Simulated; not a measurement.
## ZnSe with Br replacing Se: Gradients around a point defect

Defect: Br replacing Se, cell charge +1, 54 atoms; a supercell of ZnSe (zinc blende type, F-43m) built from an entry of the Crystallography Open Database (COD), with the ions relaxed around the defect (PBE).

Space group F-43m (No. 216); a = 17.0028 Å.

| site | Wyckoff | site symmetry | x | y | z |
| --- | --- | --- | --- | --- | --- |
| Zn1 | 16e | .3m | 0.4090 | 0.0910 | 0.4090 |
| Zn3 | 24g | 2.mm | 0.7500 | 0.0839 | 0.7500 |
| Zn5 | 48h | ..m | 0.7515 | 0.9170 | 0.5830 |
| Zn14 | 4d | -43m | 0.7500 | 0.7500 | 0.7500 |
| Zn18 | 16e | .3m | 0.0833 | 0.5833 | 0.9167 |
| Br | 4a | -43m | 0.5000 | 0.0000 | 0.5000 |
| Se29 | 48h | ..m | 0.6672 | 0.9987 | 0.6672 |
| Se32 | 16e | .3m | 0.8332 | 0.8332 | 0.6668 |
| Se36 | 16e | .3m | 0.1666 | 0.6666 | 0.8334 |
| Se42 | 24f | 2.mm | 0.0000 | 0.6661 | 0.0000 |

One atom of each set is listed; the run and its k-mesh use a cell of 54 atoms with edges of 12.02, 12.02, 12.02 Å.

Level of theory: DFT, PBE, plane waves and PAW (field gradients read without the response of the frozen cores, which leaves them typically 4 to 6 % off), scalar-relativistic, 420 eV cutoff, Γ-centred 3×3×3 k-points, Fermi–Dirac smearing 0.01 eV, cell charge +1.

Conventions: |V_zz| ≥ |V_yy| ≥ |V_xx|, η = (V_xx − V_yy)/V_zz, C_Q = eQV_zz/h.

Moments used: Q(79Br) = 308.7 mb; Q(67Zn) = 122.0 mb. A dash for C_Q marks nuclei without such a moment.

(1) List the sites by distance from the defect with their parameters.

Answers

(1) The run is not spin-polarised.

| site | atoms alike | distance (Å) | V_zz (10²¹ V/m²) | η | C_Q (MHz) |
| --- | --- | --- | --- | --- | --- |
| Br | 1 | 0.00 | 0.00 | – | 0 |
| Zn1 | 4 | 2.68 | 7.98 | 0.00 | 23.5 |
| Se29 | 12 | 4.02 | 2.49 | 0.08 | – |
| Zn5 | 12 | 4.72 | -0.58 | 0.78 | -1.71 |
| Se42 | 6 | 5.68 | 0.51 | 0.32 | – |
| Zn3 | 6 | 6.18 | 0.46 | 0.67 | 1.36 |
| Se36 | 4 | 6.94 | -0.37 | 0.00 | – |
| Se32 | 4 | 6.94 | -0.13 | 0.00 | – |
| Zn14 | 1 | 7.36 | 0.00 | – | 0 |
| Zn18 | 4 | 7.36 | 0.015 | 0.00 | 0.043 |

In the pure host every site is cubic and has no gradient, so all of these come from the defect and its images; values under about 0.05 can also be noise of the relaxation.

The impurity has 4 Zn at 2.68 Å.

The defect repeats with the cell of 54 atoms, so it feels its images. Zn3, Se36, Se32, Zn14 and Zn18 lie about as near to a second image as to the first, so V_zz and η there (zeros too) aren't those beside a lone defect. The relaxation keeps the site symmetry -43m of the start, so the impurity can't leave its site; a start off the site could end lower. A uniform background compensates the cell's charge.

Timing: the run behind this (54 atoms in its input) took 3.1 min of wall time on 4 threads of Intel Xeon 6975P-C (Granite Rapids), with a peak memory of 5.5 GiB. Command: `dft run input.yaml --threads 4 --pin off --max-ram 8192MiB --backend cpu --events-out ev --progress --plain --runs-dir out`. The machine was shared, and the program was a development build.
